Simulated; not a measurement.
SiO$_{2}$: how the energy converges with the cutoff

SiO$_{2}$, P1, a = 4.999 Å, b = 4.986 Å, c = 5.384 Å, α, β, γ = 90.0°, 89.2°, 58.2°. The program: PBE, PAW, cutoff varied, Γ-centred 6×6×4 mesh on 9 atoms, Gaussian smearing 0.02 eV; no spin polarisation. Single points at one geometry with displaced atoms, the cutoff alone changed; ΔE is the energy at zero smearing over the run at 600 eV. The runs up to 350 eV lie under the cutoff recommended for these PAW datasets.

```tsv
cutoff (eV)	ΔE (meV/atom)
200	4502.61
250	1254.75
300	306.81
350	?
420	3.86
```

Question: Assume ΔE falls exponentially with the cutoff, fit y = ln ΔE against x, the cutoff in eV, to the other rows, and predict the missing value.

Answer: y = 8.412, 7.135, 5.726, 1.351. Means x = 292.5, y = 5.6560; Σ(Δx)² = 26675, ΣΔxΔy = -866.2; the slope is their ratio. y = 15.15 − 0.03247 x, a factor of ten per 71 eV. At 350 eV this gives ΔE = 44.06 meV/atom. The run gave 62.60, a ratio of 0.70. Between neighbouring rows the decay runs from a factor of ten per 58 eV to one per 90 eV, so one exponential is only a rough guide.


Cost: 6 runs of about 3.6 core-minutes in all, on Intel Xeon Processor @ 2.50GHz (Skylake/Cascade Lake) (shared hosts).